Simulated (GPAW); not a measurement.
Ti3Si:

```xyz
4
Lattice="0.0000 3.1444 3.1444 3.1444 0.0000 3.1444 3.1444 3.1444 0.0000" Properties=species:S:1:pos:R:3 pbc="T T T"
Ti    0.0000    0.0000    0.0000
Ti    1.5722    1.5722    1.5722
Ti    4.7165    4.7165    4.7165
Si    3.1444    3.1444    3.1444
```

The cell comes from a database or a generator and needn't be the stable form of this composition.

| Property | Result |
| --- | --- |
| Program | GPAW 26.7.0 |
| Task | relaxation of cell and atoms |
| Functional | PBEsol |
| Dispersion | D3 |
| Potentials or basis | PAW data sets generated in the run's folder for this functional |
| Cutoff | 600 eV |
| Basis | pw |
| k mesh | 7 × 7 × 7 |
| Occupations | fermi-dirac, width 0.05 eV |
| Spin | no spin polarisation |

At the start: pressure -9.6 GPa; volume 15.54 Å³/atom.

Problem. How do energy, volume and symmetry change on relaxing?

Solution. Over 4 steps the energy falls by 29.7 meV/atom and the volume is 14.47 Å³/atom (-6.9 %); space group Fm-3m (No. 225, to 0.05 Å).

The path:
```
step  energy change (eV)  largest force (eV/Å)  pressure (GPa)  volume (Å³)
   1              0.0000                0.0000           -9.62        62.18
   2             -0.0323                0.0000           -8.46        61.56
   3             -0.1172                0.0000            0.75        57.57
   4             -0.1190                0.0000           -0.05        57.86
```

Final structure:
```
Ti Si
1.0
     0.00000    3.06992    3.06992
     3.06992    0.00000    3.06992
     3.06992    3.06992    0.00000
Ti Si
3 1
Cartesian
  0.0000 0.0000 0.0000
  1.5350 1.5350 1.5350
  4.6049 4.6049 4.6049
  3.0699 3.0699 3.0699
```

Caveat: the real-space grid changes only in steps as the cell moves; pairwise dispersion overbinds metals, which lowers pressure and volume.

Time and hardware: the PBEsol+D3 cell relaxation behind this (4 atoms in its input) took 2.2 min of wall time on one thread of Arm Neoverse V2. The host was shared with other jobs, which can slow a run.
